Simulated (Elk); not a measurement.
Band structure of PrTl

```xyz
2
Lattice="3.9156 0.0000 0.0000 0.0000 3.9156 0.0000 0.0000 0.0000 3.9156" Properties=species:S:1:pos:R:3 pbc="T T T"
Pr    0.0000    0.0000    0.0000
Tl    1.9578    1.9578    1.9578
```

Atoms are numbered in the order listed.

Structure from Materials Project entry mp-12599 (possibly hypothetical), not relaxed further.

Where the f shell is localised, expect the real compound to differ from this run without U.

Runs of this kind can end on a higher state of the open shell or of the magnetic order, so this needn't be the ground state of the method.

No spin–orbit coupling, which matters for the heavy atoms here.

Computed with Elk 11.2.3 with local patches, DFT, PBE, all-electron APW+lo, Dirac cores, scalar-relativistic bands.

Settings: a Γ-centred 9×9×9 k mesh, Fermi–Dirac smearing of 0.0816 eV, R·Kmax = 8 on the mean sphere radius, lmax = 10, spin-polarised from start moments Pr1 up, ending with a cell moment of 2.77 μB; no run of a second program bears this one out, and levels, gaps and moments can depend on Elk's basis and start.

Points in fractions of the reciprocal vectors of this cell: Γ (0, 0, 0), X (0, 0.5, 0), M (0.5, 0.5, 0), R (0.5, 0.5, 0.5). The path joins them by straight lines in the order Γ–X–M–Γ–R–X–R–M; legs that retrace an earlier one aren't tabulated. Energies are in eV from the Fermi level.

(1) Metal or insulator at this level of theory?

(2) Tabulate bands 12 to 18 of the spin-down channel, counted from the lowest band of the run, along the path.

## Answers

(1) No gap opens: metallic or semimetallic.

(2) 
| k (1/Å) | point | band 12 | band 13 | band 14 | band 15 | band 16 | band 17 | band 18 |
| --- | --- | --- | --- | --- | --- | --- | --- | --- |
| 0.00 | Γ | -11.26 | -8.00 | 0.38 | 0.39 | 1.38 | 1.42 | 1.45 |
| 0.16 |  | -11.26 | -7.87 | 0.28 | 0.40 | 1.38 | 1.39 | 1.45 |
| 0.32 |  | -11.25 | -7.51 | -0.39 | 0.46 | 1.36 | 1.41 | 1.43 |
| 0.48 |  | -11.25 | -6.97 | -1.50 | 0.55 | 1.25 | 1.28 | 1.40 |
| 0.64 |  | -11.21 | -6.39 | -2.53 | 0.62 | 1.07 | 1.09 | 1.36 |
| 0.80 | X | -11.19 | -6.08 | -2.99 | 0.66 | 1.00 | 1.00 | 1.33 |
| 0.96 |  | -11.18 | -6.09 | -2.82 | 0.75 | 0.77 | 1.09 | 1.44 |
| 1.12 |  | -11.16 | -6.11 | -2.34 | 0.36 | 1.04 | 1.33 | 1.48 |
| 1.28 |  | -11.13 | -6.13 | -1.64 | -0.03 | 1.24 | 1.49 | 1.55 |
| 1.44 |  | -11.09 | -6.14 | -0.88 | -0.31 | 1.03 | 1.57 | 1.61 |
| 1.60 | M | -11.08 | -6.14 | -0.42 | -0.42 | 0.74 | 1.59 | 1.63 |
| 1.79 |  | -11.10 | -6.15 | -0.91 | -0.35 | 1.09 | 1.58 | 1.61 |
| 1.98 |  | -11.16 | -6.30 | -1.31 | -0.19 | 1.31 | 1.49 | 1.52 |
| 2.17 |  | -11.24 | -6.75 | -1.01 | 0.03 | 1.21 | 1.41 | 1.44 |
| 2.36 |  | -11.24 | -7.35 | -0.15 | 0.22 | 1.04 | 1.41 | 1.43 |
| 2.55 |  | -11.25 | -7.82 | 0.34 | 0.36 | 1.30 | 1.40 | 1.45 |
| 2.74 | Γ | -11.26 | -8.00 | 0.38 | 0.39 | 1.38 | 1.42 | 1.45 |
| 2.94 |  | -11.25 | -7.80 | 0.36 | 0.36 | 1.25 | 1.37 | 1.44 |
| 3.14 |  | -11.26 | -7.30 | 0.26 | 0.27 | 0.50 | 1.34 | 1.44 |
| 3.33 |  | -11.27 | -6.68 | -0.11 | -0.10 | 0.12 | 1.41 | 1.49 |
| 3.53 |  | -11.20 | -6.12 | -0.78 | -0.78 | 0.34 | 1.54 | 1.56 |
| 3.73 |  | -11.14 | -5.59 | -1.46 | -1.46 | -0.02 | 1.57 | 1.59 |
| 3.93 |  | -11.09 | -4.97 | -1.94 | -1.94 | -1.35 | 1.57 | 1.60 |
| 4.13 | R | -11.08 | -4.55 | -2.11 | -2.11 | -2.11 | 1.55 | 1.61 |
| 4.32 |  | -11.08 | -4.94 | -1.96 | -1.95 | -1.40 | 1.58 | 1.61 |
| 4.51 |  | -11.10 | -5.51 | -1.63 | -1.53 | 0.04 | 1.56 | 1.61 |
| 4.70 |  | -11.13 | -5.89 | -1.62 | -0.88 | 1.32 | 1.51 | 1.55 |
| 4.89 |  | -11.16 | -6.06 | -2.17 | -0.12 | 1.22 | 1.47 | 1.54 |
| 5.07 |  | -11.18 | -6.09 | -2.76 | 0.60 | 0.81 | 1.23 | 1.45 |
| 5.26 | X | -11.19 | -6.08 | -2.99 | 0.66 | 1.00 | 1.00 | 1.33 |
| 6.40 | R | -11.08 | -4.55 | -2.11 | -2.11 | -2.11 | 1.55 | 1.61 |
| 6.60 |  | -11.08 | -4.98 | -1.92 | -1.92 | -1.34 | 1.56 | 1.61 |
| 6.80 |  | -11.08 | -5.60 | -1.41 | -1.41 | 0.19 | 1.56 | 1.59 |
| 7.00 |  | -11.08 | -6.00 | -0.77 | -0.76 | 1.07 | 1.47 | 1.59 |
| 7.20 | M | -11.08 | -6.14 | -0.42 | -0.42 | 0.74 | 1.59 | 1.63 |

Cost: the Elk run behind this (2 atoms in its input) took 3.3 min on one thread (processor not recorded).
